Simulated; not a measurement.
Here is a calculation.

Contents of input.yaml:

```yaml
crystal:
  lattice:
    - [5.1784842734, 0.0, 0.0]
    - [0.0, 3.65162466, 0.0]
    - [-1.1882176588, 0.0, 9.120816197]
  atoms:
    - { symbol: Zr, position: [0.71524155, 0.25, 0.34821327] }
    - { symbol: Zr, position: [0.28475845, 0.75, 0.65178673] }
    - { symbol: S, position: [0.47661566, 0.75, 0.17618738] }
    - { symbol: S, position: [0.52338434, 0.25, 0.82381262] }
    - { symbol: S, position: [0.76213642, 0.75, 0.55279375] }
    - { symbol: S, position: [0.23786358, 0.25, 0.44720625] }
    - { symbol: S, position: [0.12573562, 0.25, 0.82409441] }
    - { symbol: S, position: [0.87426438, 0.75, 0.17590559] }
hamiltonian:
  xc: pbesol
  pseudopotentials: { kind: paw }
kpoints:
  mp_grid: { grid: [5, 7, 3] }
scf:
  occupations: { method: fermi_dirac, width: 0.05 }
output:
  forces: true
  stress: true
  eigenvalues: true
```

Potentials or basis: built-in PAW.

The run is started by

```sh
$ dft run input.yaml --threads 4 --pin off --max-ram 11264MiB --backend cpu --events-out ev --progress --plain --runs-dir out
```

Predict the pressure.

-2.4 GPa.

What does it give for the band gap on the k mesh?

1.06 eV, indirect (least direct gap 1.11 eV).

Predict the largest force.

0.310 eV/Å.

Stress tensor (GPa, compression positive):
```
-1.79  0.00  0.03
 0.00 -3.07  0.00
 0.03  0.00 -2.28
```

Caveat: odd divisions of the mesh miss points on the zone boundary, where band edges often lie, so the gap on the mesh can be too wide; this functional lacks dispersion, which binds the layers, so the pressure and a relaxed spacing across them are unreliable; the PAW data sets come from PBE, with cores solved anew for the run's functional, which leaves a small shift of forces and pressure. A k mesh can miss the band edges.

The PBEsol single point behind this (8 atoms in its input) took 4.2 s of wall time on 4 threads of Arm Neoverse V1, with a peak memory of 0.58 GiB. The host was shared with other jobs. The program was a development build.
